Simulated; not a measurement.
**Rigid cleavage in AlGaN2**

Computed with an electronic-structure code, DFT r2SCAN, scalar-relativistic, plane waves, PAW. Cutoff 500 eV, Γ-centred 4×7×3 k-points, Gaussian smearing of 0.05 eV. No spin polarisation. Energies are free energies at this smearing, counted from the undisturbed cell; pressure is positive in compression.

Reference structure (relaxed at this level; it needn't be the usual structure):

```
Al Ga N
1.0
    -1.57168   -2.72223    5.09305
     1.57168   -2.72223    0.00000
     7.85841    2.72223    5.09305
Al Ga N
4 4 8
Direct
  0.24948 0.50034 0.47943
  0.49948 0.00034 0.22943
  0.99948 0.00034 0.72943
  0.74948 0.50034 0.97943
  0.95631 0.25135 0.27059
  0.20631 0.75135 0.02059
  0.70631 0.75135 0.52059
  0.45631 0.25135 0.77059
  0.66749 0.44390 0.17432
  0.91749 0.94390 0.92432
  0.41749 0.94390 0.42432
  0.16749 0.44390 0.67432
  0.97069 0.68621 0.38650
  0.22069 0.18621 0.13650
  0.72069 0.18621 0.63650
  0.47069 0.68621 0.88650
```

The cut lies on the cell's a–b face, a (1 0 1) plane (indices in the standard cell, whose axes needn't be the Cartesian ones shown) of area 18.15 Å², between layers 0.40 Å apart. Vector c is lengthened by d along the normal with the atoms' Cartesian places fixed: one unrelaxed cut a cell.

```tsv
d (Å)	energy (J/m²)	traction dE/dd (GPa)	gap on the mesh (eV)
-0.30	1.41	-111.6	3.40
0.00	0.00	0.0	3.39
0.25	0.52	36.4	3.11
0.50	1.62	48.8	2.58
1.00	4.02	43.3	1.19
1.50	5.80	27.6	0.09
2.00	6.81	13.7	0.03
3.00	7.45	2.3	0.00
6.00	7.62	0.1	0.00
```

Where the gap reads zero the k-mesh, chosen for the insulator, is on the coarse side.

Cost: 9 runs of about 18 core-minutes in all, on AMD EPYC 7R43 (Zen 3) (shared hosts).